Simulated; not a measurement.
# SrB6: further runs on the relaxed cell

The task here is to estimate one member of a computed series from the others.

The COD entry's cell or inner coordinates are ideal or old and differ from later refinements, so a difference from it is no clean test against experiment.

Computed with an electronic-structure code (DFT PBE, scalar-relativistic, plane waves, PAW, unless a step's input says otherwise).

### The system as given

Symmetry: Pm-3m, No. 221, cubic system. Conventional cell: a = 4.197 Å, b = 4.197 Å, c = 4.197 Å, α = 90.00°, β = 90.00°, γ = 90.00°. Sr (site symmetry m-3m) is surrounded by 24 B at 3.09 Å. B (site symmetry 4mm) has 5 B at 1.71 to 1.76 Å as nearest neighbours.

As a file:

```cif
data_structure
_symmetry_space_group_name_H-M 'P 1'
_symmetry_Int_Tables_number 1
_cell_length_a 4.1969
_cell_length_b 4.1969
_cell_length_c 4.1969
_cell_angle_alpha 90.000
_cell_angle_beta 90.000
_cell_angle_gamma 90.000
_cell_volume 73.92
loop_
_atom_site_label
_atom_site_type_symbol
_atom_site_fract_x
_atom_site_fract_y
_atom_site_fract_z
_atom_site_occupancy
Sr1 Sr 0.00000 0.00000 0.00000 1
B1 B 0.50000 0.50000 0.20314 1
B2 B 0.50000 0.50000 0.79686 1
B3 B 0.20314 0.50000 0.50000 1
B4 B 0.79686 0.50000 0.50000 1
B5 B 0.50000 0.20314 0.50000 1
B6 B 0.50000 0.79686 0.50000 1
```

It is the result of an earlier relaxation at this level (volume 10.56 Å³/atom; gap on the mesh: 0.06 eV).

The first run:

The input, input.yaml:

```yaml
crystal:
  lattice:
    - [4.1968564124, 0.0, 0.0]
    - [0.0, 4.1968564124, 0.0]
    - [0.0, 0.0, 4.1968564124]
  atoms:
    - { symbol: Sr, position: [0.0, 0.0, 0.0] }
    - { symbol: B, position: [0.5, 0.5, 0.2031352495] }
    - { symbol: B, position: [0.5, 0.5, 0.7968647505] }
    - { symbol: B, position: [0.2031352495, 0.5, 0.5] }
    - { symbol: B, position: [0.7968647505, 0.5, 0.5] }
    - { symbol: B, position: [0.5, 0.2031352495, 0.5] }
    - { symbol: B, position: [0.5, 0.7968647505, 0.5] }
basis:
  ecutwfc: 420
kpoints:
  mp_grid: { grid: [8, 8, 8] }
hamiltonian:
  xc: pbesol
scf:
  occupations: { method: gaussian, width: 0.01 }
output:
  forces: true
  stress: true
  eigenvalues: true
relax:
  adjacent_minimum: "off"
  f_tol: 0.005
  max_steps: 50
  cell: { stress_tol: 0.05 }
```

Started as:

```bash
dft run input.yaml --threads 2 --pin off --max-ram 5120MiB --backend cpu --events-out ev --progress --plain --runs-dir out
```

Among the steps run: The cell under PBEsol; Relaxing with LDA; Relaxing with PBE+D3(BJ).

One of the session's tables, all rows but one given; the rest of the session is left out.

It belongs to the step «Relaxed cells side by side». 

```
functional  a (Å)  b (Å)  c (Å)  volume (Å³/atom)
       PBE  4.197  4.197  4.197             10.56
    PBEsol  4.173  4.173  4.173             10.38
       LDA  4.136  4.136  4.136             10.11
PBE+D3(BJ)      ?      ?      ?                 ?
```

Estimate the missing values for PBE+D3(BJ).

As computed: a (Å): 4.166; b (Å): 4.166; c (Å): 4.166; volume (Å³/atom): 10.33. In the column «a (Å)» it lies between LDA (4.136) and PBEsol (4.173).

Wall time of the runs with 7 atoms in the input, where recorded: PBE cell relaxation, 8.9 s; PBE+D3(BJ) cell relaxation, 12 s; PBEsol cell relaxation, 12 s; LDA cell relaxation, 16 s. They ran on 2 threads (processor not recorded). The times give a sense of scale, and aren't a controlled comparison. The program was a development build.
